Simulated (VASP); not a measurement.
# TiTe₂: 2 changes to a working input (energy to pull the layers apart)

TiTe₂, P-3m1 (no. 164), 3 atoms in the cell. vdW-DF2; PAW potentials Te, Ti_sv (PBE set).

This input works:

INCAR:
```
SYSTEM = TiTe2
AGGAC = 0.0
ALGO = Normal
EDIFF = 1E-7
ENCUT = 520
GGA = ML
GGA_COMPAT = .FALSE.
ISIF = 2
ISMEAR = 0
KPAR = 4
LASPH = .TRUE.
LCHARG = .FALSE.
LREAL = .FALSE.
LUSE_VDW = .TRUE.
LWAVE = .FALSE.
NELM = 150
PREC = Accurate
SIGMA = 0.02
ZAB_VDW = -1.8867
```

KPOINTS.step1:
```
Automatic mesh
0
Gamma
  5 5 3
  0 0 0
```

KPOINTS.step2:
```
Automatic mesh
0
Gamma
  5 5 2
  0 0 0
```

POSCAR.step1:
```
TiTe2
1.0
    3.7770000000      0.0000000000      0.0000000000
   -1.8885000000      3.2709779501      0.0000000000
    0.0000000000      0.0000000000      6.4980000000
Te Ti
2 1
Direct
    0.3333333330      0.6666666670      0.7372000000
    0.6666666670      0.3333333330      0.2628000000
    0.0000000000      0.0000000000      0.0000000000
```

POSCAR.step2:
```
TiTe2
1.0
    3.7770000000      0.0000000000      0.0000000000
   -1.8885000000      3.2709779501      0.0000000000
    0.0000000000      0.0000000000     14.4980000000
Te Ti
2 1
Direct
    0.3333333330      0.6666666670      0.8822131050
    0.6666666670      0.3333333330      0.1177868950
    0.0000000000      0.0000000000      0.0000000000
```

Commands (each step's output is kept before the next begins):
```
cat potpaw_PBE.64/Te/POTCAR potpaw_PBE.64/Ti_sv/POTCAR > POTCAR
cp KPOINTS.step1 KPOINTS
cp POSCAR.step1 POSCAR
mpirun -np 4 vasp_std > vasp.out
rm WAVECAR CHG
cp KPOINTS.step2 KPOINTS
cp POSCAR.step2 POSCAR
mpirun -np 4 vasp_std > vasp.out
```

Change A:

```
(all steps)
- AGGAC = 0.0
+ AGGAC = 1.0
```

Change B:

```
(all steps)
- ENCUT = 520
+ ENCUT = 150
```

How does each of the changed runs end?

## Answer

- A: The run ends normally, but its results are wrong: separation energy at the given spacing 37.40 in place of 11.64 meV/Å²; stress along the normal 0.908 in place of 6.680 GPa. Semilocal correlation left on beside the nonlocal term.
- B: The run ends normally, but its results are wrong: stress along the normal -41.987 in place of 6.680 GPa; separation energy at the given spacing 17.51 in place of 11.64 meV/Å². Cutoff far too low.

The van der Waals functional takes its semilocal correlation from the LDA. With AGGAC = 1 the GGA's correlation is counted too.

The working inputs serve as the yardstick here. Their own meshes and cutoffs needn't be converged.

Run times: 4 timed runs behind this (inputs of 3 atoms) took 48 s to 2.6 h of wall time each, on 4 MPI ranks of Intel Xeon Platinum 8259CL (Skylake/Cascade Lake). Of these: vdW-DF2 relaxation, 2.6 h. The hosts were shared with other jobs, which can slow a run.
